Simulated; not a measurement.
Starting structure of a cell relaxation (symmetry kept):

```xyz
6
Lattice="3.9264 0.0000 0.0000 -1.9632 3.4004 0.0000 0.0000 0.0000 4.8336" Properties=species:S:1:pos:R:3 pbc="T T T"
Fe    0.0000    0.0000    0.0000
Fe    0.0000    0.0000    2.4168
Fe    0.0000    2.2669    3.9709
Fe    1.9632    1.1335    0.8627
Si    0.0000    2.2669    1.5443
Si    1.9632    1.1335    3.2893
```

Method: DFT PBE+D3(BJ), scalar-relativistic, plane waves, PAW.

Settings: cutoff 420 eV, Γ-centred mesh 12×12×8 on the computed 6-atom cell, Gaussian smearing of 0.10 eV; collinear spin from starting moments 2.82 0.16 0.8 0.8 0 0 μB.

What does it relax to?

The volume falls by 0.30 Å³/atom to 10.45 Å³/atom, and the energy falls by 6.6 meV/atom. The cell ends with a moment of 4.01 μB (only this magnetic start was tried). Final structure:
```cif
data_structure
_symmetry_space_group_name_H-M 'P-3m1'
_symmetry_Int_Tables_number 164
_cell_length_a 3.8901
_cell_length_b 3.8901
_cell_length_c 4.7855
_cell_angle_alpha 90.000
_cell_angle_beta 90.000
_cell_angle_gamma 120.000
_cell_volume 62.72
loop_
_atom_site_label
_atom_site_type_symbol
_atom_site_symmetry_multiplicity
_atom_site_Wyckoff_symbol
_atom_site_fract_x
_atom_site_fract_y
_atom_site_fract_z
_atom_site_occupancy
Fe1 Fe 1 a 0.00000 0.00000 0.00000 1
Fe2 Fe 1 b 0.00000 0.00000 0.50000 1
Fe3 Fe 2 d 0.33333 0.66667 0.82217 1
Si1 Si 2 d 0.33333 0.66667 0.32055 1
```

Only parallel moments were tried here.

Cost: 1 run of about 3.3 core-minutes, on Intel Xeon 6975P-C (Granite Rapids) (shared hosts).